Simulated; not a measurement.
Runs of the program on Te2Au. The structure is monoclinic, space group C2/m (No. 12). Conventional cell: a = 7.195 Å, b = 4.415 Å, c = 5.070 Å, α = 90.00°, β = 90.04°, γ = 90.00°. Au (site symmetry 2/m) has 6 Te at 2.67 to 2.98 Å as nearest neighbours. Te (site symmetry m) has 3 Au at 2.67 to 2.98 Å as nearest neighbours.

```csv
task,level,spin,cell,k mesh,cutoff (eV),points for each segment of the path,mesh quality,gap on the mesh (eV),pressure (GPa),largest force (eV/Å)
relaxation of cell and atoms,BLYP,off,relaxed,7 × 7 × 5,420,-,not flagged,none,0.0,-
band structure,r2SCAN,off,as given,7 × 7 × 5,500,14,not flagged,none,0.1,(a)
band structure,HSE06,off,as given,4 × 4 × 3,420,4,coarse,none,(b),0.26
band structure,r2SCAN,"SOC, no magnetisation",as given,5 × 5 × 4,500,14,not flagged,none,0.0,0.11
```

Alike in all rows: potentials or basis built-in PAW; smearing fermi-dirac 0.05 eV.

**Question.** Fill in the values left out.

**Answer.** (a) 0.13; (b) -1.2.

Caveats: some runs use coarse meshes; the PAW data sets come from PBE, with cores solved anew for the run's functional, which leaves a small shift of forces and pressure; spin-orbit coupling is left out, which moves the levels of the heavy elements (some runs); the plane-wave basis is chosen anew once the cell has moved, so the energies of steps on either side of that aren't comparable (some runs); the thresholds are loose for stress (some runs).

A k mesh can miss the band edges, and rows without SOC leave out spin-orbit coupling on Au, Te.

A gap of «none» marks a metal or a gap under the smearing width.

Runs at the PBE level aren't shown here.

Wall time of the runs with 3 atoms in the input: r2SCAN band structure, 19 s; BLYP cell relaxation, 61 s; r2SCAN band structure with spin-orbit coupling, 2.1 min; HSE06 band structure, 3.2 min. They ran on 2 threads of AMD EPYC 9R14 (Zen 4) or Intel Xeon Platinum 8488C (Sapphire Rapids). Launch command: `dft run input.yaml --threads 2 --pin off --max-ram 5632MiB --backend cpu --events-out ev --progress --plain --runs-dir out`. This isn't a like-for-like benchmark. The hosts were shared, and the program was a development build.
